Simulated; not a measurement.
# Stress against strain in CdS

```xyz
2
Lattice="0.0000 2.9430 2.9430 2.9430 0.0000 2.9430 2.9430 2.9430 0.0000" Properties=species:S:1:pos:R:3 pbc="T T T"
Cd    0.0000    0.0000    0.0000
S     4.4144    4.4144    4.4144
```

Atoms are numbered in the order listed.

The conventional cell has a = 5.886 Å, b = 5.886 Å, c = 5.886 Å, α = 90.00°, β = 90.00°, γ = 90.00°. Cd (atom 1) is surrounded by 4 S at 2.55 Å. S (atom 2) is surrounded by 4 Cd at 2.55 Å.

Structure from Materials Project entry mp-2469 (possibly hypothetical), not relaxed further.

Theory: DFT, PBEsol, all-electron LAPW, scalar-relativistic.

Sampling and basis: a Γ-centred 7×7×7 k mesh, Fermi–Dirac smearing of 0.02 eV, basis error target 0.5 meV/atom, no spin polarisation.

The strain is applied along the Cartesian axes of the cell as listed (the other components stay zero). Fractional coordinates are held (clamped ions).

σ is the change of stress from the unstrained cell, whose pressure is -1.78 GPa (positive in compression); in σ tension is positive, so slopes are stress–strain coefficients at that pressure.

Only quantities that a quadratic follows smoothly over the whole series are listed; rougher ones are left out.

```tsv
εxx = εyy	σzz (GPa)	σxx (GPa)
-0.0300	-3.33	-3.90
-0.0200	-2.08	-2.48
0.0000	0.00	0.00
0.0100	0.86	1.08
0.0200	1.62	2.07
0.0300	2.29	2.97
```

Q: Fit the series and read off the stiffness at zero strain.

A: Least-squares fits y = p0 + p1 x + p2 x² to the rows give σzz (GPa): p1 = 93.3, p2 = -570; σxx (GPa): p1 = 114, p2 = -510. So 2 C12 = 93 GPa and C11 + C12 = 114 GPa.

Q: One run, at εxx = εyy = -0.0100, is withheld. Predict its row.

A: The fits give -0.99, -1.20; the run gave -0.98, -1.19.

Run times: 7 timed runs behind this (inputs of 2 atoms) took 8.1 to 20 s of wall time each (median 19 s), on one thread of Arm Neoverse V1 or Intel Xeon 6975P-C (Granite Rapids). Launch command: `dft run input.yaml --threads 1 --pin off --max-ram 3072MiB --backend cpu --events-out ev --progress --plain --runs-dir out`. The hosts were shared, and the program was a development build.
